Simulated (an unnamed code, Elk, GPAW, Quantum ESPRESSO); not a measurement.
# Bi2Te2Se: band gap by level of theory

```
Bi Te Se
1.0
     2.16097    1.24764   10.58557
    -2.16097    1.24764   10.58557
     0.00000   -2.49527   10.58557
Bi Te Se
2 2 1
Direct
  0.39172 0.39172 0.39172
  0.60828 0.60828 0.60828
  0.78040 0.78040 0.78040
  0.21960 0.21960 0.21960
  0.00000 0.00000 0.00000
```

The cell is a database's computed one, not the measured one.

| rung | level | program and potentials | cutoff (eV) | k mesh | smearing | task | core time | chip | band gap (eV) | notes |
| --- | --- | --- | --- | --- | --- | --- | --- | --- | --- | --- |
| GGA | PBEsol | unnamed code, all-electron LAPW, scalar-relativistic | - | 4 × 4 × 4 | fermi-dirac 0.03 | single point | 62 s | Intel Xeon Skylake/Cascade Lake | 0.41 | coarse mesh |
| GGA | PBEsol | unnamed code, all-electron LAPW, scalar-relativistic | - | 7 × 7 × 7 | fermi-dirac 0.05 | band structure | 82 s | Intel Xeon Platinum 8375C Ice Lake | 0.41 | - |
| LDA | LDA | Elk, all-electron APW+lo | - | 7 × 7 × 7 | fermi-dirac 0.05 | band structure | - | Arm Neoverse V1 | 0.36 | - |
| GGA | PBEsol | GPAW, PAW data sets generated for this functional | 600 | 5 × 5 × 5 | fermi-dirac 0.05 | band structure | - | Arm Neoverse V2 | (a) | 9.6 valence electrons an atom on average |
| LDA | LDA | GPAW, the program's PAW data sets (release 1.2.1) made for this functional | 600 | 5 × 5 × 5 | fermi-dirac 0.05 | band structure | - | Arm Neoverse V1 | (b) | 9.6 valence electrons an atom on average |
| LDA | LDA | Quantum ESPRESSO, PseudoDojo 0.4.1 SR LDA standard | 1170 | 7 × 7 × 7 | fermi-dirac 0.05 | band structure | - | Arm Neoverse V2 | 0.36 | 15.6 valence electrons an atom on average |

Times are single runs on shared hosts and different chips, so they are rough; meshes, cutoffs and the tasks' sizes weigh on the time. All rows: no spin polarisation. Gaps are the least found on the k mesh or the band path, and a mesh can miss the band edges. Smearing widths are in eV. Meshes differ between rows, which moves values too. All levels ran on this one cell, unrelaxed unless noted. Meshes are those of the run's cell of 5 atoms unless a note names another. Runs on faulty files, with rough fits or with known faults for this quantity aren't shown. PBE isn't shown for this crystal. No row holds spin-orbit coupling.

Q: Estimate the values left out from the other rows.

A: (a) 0.38 eV; (b) 0.34 eV.

The version of Quantum ESPRESSO was 7.5.
